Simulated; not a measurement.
System: ErNi₅ (parent space group No. 191, strained and rattled), 6 atoms in the cell.

All numbers below come from PBE, plane waves, PAW datasets (earlier set, tuned by hand) (development build).

Cutoff 920 eV; k-mesh 3×3×3 Γ-centred; Fermi–Dirac smearing of 0.15 eV; no spin polarisation; no spin–orbit coupling.

```xyz
6
Lattice="0.0236 -0.0012 3.9022 4.9417 -0.0213 0.0289 -2.4893 4.1237 -0.0157" Properties=species:S:1:pos:R:3 pbc="T T T"
Ni    1.2108    1.3927    0.9325
Ni    1.1694    4.0509    0.9936
Er   -1.3250    2.8148    0.9464
Ni    1.2184    2.6885    2.9931
Ni    2.5182    0.7315    2.9070
Ni    0.0164    0.6970    2.9001
```

(1) Would the cell expand or shrink if it were free to relax?

(2) Which atom feels the largest force? Give all forces.

Results:

(1) The pressure is 5.77 GPa, so at these settings the cell is compressed and would expand.

(2) Ni4, 1.516 eV/Å.

| atom | Fx (eV/Å) | Fy (eV/Å) | Fz (eV/Å) |
| --- | --- | --- | --- |
| Ni1 | -0.042 | -0.159 | 0.882 |
| Ni2 | 0.111 | 0.396 | -0.139 |
| Er3 | 0.446 | -0.527 | 0.042 |
| Ni4 | -0.020 | 1.068 | -1.075 |
| Ni5 | -0.129 | -0.433 | 0.214 |
| Ni6 | -0.365 | -0.345 | 0.076 |

The stress includes the program's correction for the finite plane-wave basis.

The k-mesh is coarse, so these values belong to this mesh and can lie far from the converged ones. The open f shell is treated without spin here, so this is a model state and not the ground state.
